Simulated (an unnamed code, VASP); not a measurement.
## One calculation of AlCo3, two programs

INCAR

```
SYSTEM = AlCo3
  PREC = Accurate
  ENCUT = 520
  EDIFF = 1E-6
  ISMEAR = -1
  SIGMA = 0.05
  LREAL = .FALSE.
  LASPH = .TRUE.
  NELM = 150
  ALGO = Fast
  ISIF = 2
  LWAVE = .FALSE.
  LCHARG = .FALSE.
  ISPIN = 2
  MAGMOM = 2 2 2 0
  LORBIT = 11
  LMAXMIX = 4
  GGA = PS
  NBANDS = 27
```

File KPOINTS:

```
Automatic mesh
0
G
  8 8 8
  0 0 0
```

File POSCAR:

```
AlCo3
1.0
    3.5019694002      0.0000000000      0.0000000000
    0.0000000000      3.5019694002      0.0000000000
    0.0000000000      0.0000000000      3.5019694002
Co Al
3 1
Direct
    0.0000000000      0.5000000000      0.5000000000
    0.5000000000      0.0000000000      0.5000000000
    0.5000000000      0.5000000000      0.0000000000
    0.0000000000      0.0000000000      0.0000000000
```

File input.yaml:

```yaml
crystal:
  lattice:
    - [3.5019694002, 0.0, 0.0]
    - [0.0, 3.5019694002, 0.0]
    - [0.0, 0.0, 3.5019694002]
  atoms:
    - { symbol: Co, position: [0.0, 0.5, 0.5], spin: 2.0 }
    - { symbol: Co, position: [0.5, 0.0, 0.5], spin: 2.0 }
    - { symbol: Co, position: [0.5, 0.5, 0.0], spin: 2.0 }
    - { symbol: Al, position: [0.0, 0.0, 0.0] }
hamiltonian:
  xc: pbesol
  pseudopotentials: { kind: paw }
magnetization:
  spin_polarized: true
kpoints:
  mp_grid: { grid: [8, 8, 8] }
scf:
  occupations: { method: fermi_dirac, width: 0.05 }
output:
  forces: true
  stress: true
  eigenvalues: true
```

The cell comes from a database or a generator and needn't be the stable form of this composition.

Alike in both runs: task single point; functional PBEsol; k mesh 8 × 8 × 8; occupations fermi-dirac, width 0.05 eV; collinear spin.

```csv
,VASP,unnamed code
version,VASP 6.6.1,unnamed code
potentials or method,"VASP PAW PBE potentials, release 64 (Co, Al)",unnamed-code PAW
plane-wave cutoff (eV),520,420
valence electrons in the cell,30,54
```

|  | VASP | unnamed code | unnamed code less VASP |
| --- | --- | --- | --- |
| gap on the k mesh at the Fermi level (eV) | none | none | - |
| pressure (GPa) | 4.6 | 5.0 | +0.43 |
| net moment per atom (μB) | 0.93 | 0.93 | +0.007 |
| size of the moment on the site where the two differ most (μB) | 1.26 | 1.29 | +0.026 |

Site moments also hang on the region over which each program counts them. A gap of «none» marks a metal or a gap that the smearing closes. The two sets of potentials don't hold the same shells in valence.

Caveats: the PAW data sets were made with another functional, which shifts forces and pressure a little (VASP); the PAW data sets come from PBE, with cores solved anew for the run's functional, which leaves a small shift of forces and pressure (unnamed code).

Cost of the runs:

- unnamed code: 6.6 s of wall time on 1 thread of an Intel Xeon at 2.3 GHz, started by `dft run input.yaml --threads 1 --pin off --max-ram 3584MiB --backend cpu --events-out ev --progress --plain --runs-dir out`.

Each time is that of a single run on a shared host, so it is rough. A time includes anything else that the run computed. The unnamed code was a development build. These times show the scale of the cost.
